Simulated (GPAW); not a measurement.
## SiO2: band structure with PBE

SiO2:

```
CELL_PARAMETERS angstrom
4.91656 0.00000 0.00000
-2.45828 4.25786 0.00000
0.00000 0.00000 5.43163
ATOMIC_POSITIONS crystal
Si 0.46880 0.00000 0.66667
Si 0.53120 0.53120 0.00000
Si 0.00000 0.46880 0.33333
O 0.73144 0.14454 0.45218
O 0.85546 0.58690 0.11885
O 0.41310 0.26856 0.78551
O 0.26856 0.41310 0.21449
O 0.58690 0.85546 0.88115
O 0.14454 0.73144 0.54782
```

The cell comes from a database or a generator and needn't be the stable form of this composition.

* Program: GPAW 26.7.0
* Task: band structure
* Functional: PBE
* Potentials or basis: GPAW PAW data sets (gpaw-data 1.2.1)
* Cutoff: 800 eV
* Basis: pw
* k mesh: 4 × 4 × 4
* Occupations: fermi-dirac, width 0.05 eV
* Spin: no spin polarisation
* Maxiter: 150
* Band path: GMKGALHA,LM,KH
* Band points: 80

- Pressure: 9.1 GPa
- Largest force: 0.532 eV/Å
- Band gap on the k mesh: 6.01 eV, indirect (least direct gap 6.30 eV)
- Band gap along the path: 5.99 eV, indirect (least direct gap 6.28 eV)

Forces on the atoms (eV/Å):
```
Si   0.060  0.000  0.001
Si  -0.030 -0.052  0.000
Si  -0.030  0.052 -0.001
O    0.231 -0.399 -0.265
O    0.231  0.400 -0.264
O   -0.461  0.000 -0.265
O    0.230 -0.399  0.265
O    0.231  0.399  0.264
O   -0.461  0.000  0.265
```

Stress tensor (GPa, compression positive):
```
9.13 0.00 0.00
0.00 9.13 0.00
0.00 0.00 9.03
```

Levels at the corners of the path, in eV from the valence-band top:
```tsv
point	band 22	band 23	band 24	band 25	band 26	band 27
Γ	-0.68	-0.31	-0.31	5.99	9.28	9.28
M	-0.77	-0.27	-0.04	8.25	8.98	9.65
K	-0.44	-0.44	0.00	8.91	8.91	9.38
Γ	-0.68	-0.31	-0.31	5.99	9.28	9.28
A	-0.21	-0.21	-0.09	7.93	7.93	9.03
L	-0.84	-0.60	-0.18	8.88	9.36	9.65
H	-0.76	-0.58	-0.58	8.96	9.76	9.76
A	-0.21	-0.21	-0.09	7.93	7.93	9.03
L	-0.84	-0.60	-0.18	8.88	9.36	9.65
M	-0.77	-0.27	-0.04	8.25	8.98	9.65
K	-0.44	-0.44	0.00	8.91	8.91	9.38
H	-0.76	-0.58	-0.58	8.96	9.76	9.76
```

It took 6.8 min on 1 thread of Arm Neoverse V2, on a shared host, peak memory 1 GiB.

Expect the measured gap to be larger: semilocal functionals such as PBE lack the derivative discontinuity.
